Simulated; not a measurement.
**BaH₄Br₂O₂: ¹³⁵Ba NMR of the central transition**

Cell: a computed structure from the Materials Project (it need not be an observed phase).

Space group C2/c (No. 15); a = 10.5792, b = 7.2684, c = 8.4920 Å, β = 113.62°.

```csv
site,Wyckoff,site symmetry,x,y,z
Ba,4e,2,0.5000,0.6009,0.2500
H3,8f,1,0.4101,0.1841,0.0453
H7,8f,1,0.5714,0.1860,0.1280
Br,8f,1,0.2840,0.9729,0.1511
O,8f,1,0.4907,0.2608,0.0573
```

One atom of each set is listed; the run and its k-mesh use a cell of 18 atoms with edges of 6.42, 6.42, 8.49 Å.

Level of theory: DFT, r2SCAN, plane waves and PAW, scalar-relativistic, 500 eV cutoff, Γ-centred 4×4×3 k-points, Fermi–Dirac smearing 0.02 eV.

¹³⁵Ba has I = 3/2 and Q = 153.0 mb (Pyykkö 2018); at 21.1 T its Larmor frequency is ν₀ = 89.8 MHz (from the bare nuclear moment; shielding lowers the observed one by a per cent or two). Only the quadrupole interaction is simulated: positions count from each site's isotropic chemical shift, and shift anisotropy, dipolar and J coupling are left out.

Simulated pattern of one Ba site (static powder, Gaussian broadening 100 kHz):

(offset (kHz), height): (-1562.6, 0), (-1500.5, 2), (-1438.5, 13), (-1376.4, 31), (-1314.4, 37), (-1252.3, 38), (-1190.3, 39), (-1128.2, 41), (-1066.2, 42), (-1004.1, 43), (-942.0, 45), (-880.0, 47), (-817.9, 49), (-755.9, 51), (-693.8, 54), (-631.8, 57), (-569.7, 60), (-507.7, 65), (-445.6, 71), (-383.5, 82), (-321.5, 97), (-259.4, 99), (-197.4, 87), (-135.3, 81), (-73.3, 79), (-11.2, 79), (50.8, 78), (112.9, 76), (174.9, 87), (237.0, 100), (299.1, 76), (361.1, 49), (423.2, 41), (485.2, 38), (547.3, 36), (609.3, 34), (671.4, 27), (733.4, 12), (795.5, 1), (857.6, 0)

(1) Which |C_Q| and η does the pattern imply?

Results:

(1) The pattern spans 2140 kHz before broadening and its centre of gravity is at -294 kHz, which fixes P_Q; the places of the horns and steps fix η. That gives P_Q = 32.5 MHz, |C_Q| = 30.4 MHz and η = 0.66. The sign of C_Q can't be read from the pattern.

With ν_Q/ν₀ up to 0.17, terms beyond second order are no longer negligible.

The largest force is 0.6 eV/Å, so the atoms aren't at the calculated equilibrium and relaxing them would move these values. Without spin–orbit coupling (the program notes it for Ba) the gradients can shift by some per cent, and by up to a factor of two, as the program warns.

Time and hardware: the run behind this (18 atoms in its input) took 60 s of wall time on one thread of Arm Neoverse V1. The command was `dft run input.yaml --threads 1 --pin off --max-ram 2560MiB --backend cpu --events-out ev --progress --plain --runs-dir out`. The host was shared, and the program was a development build.
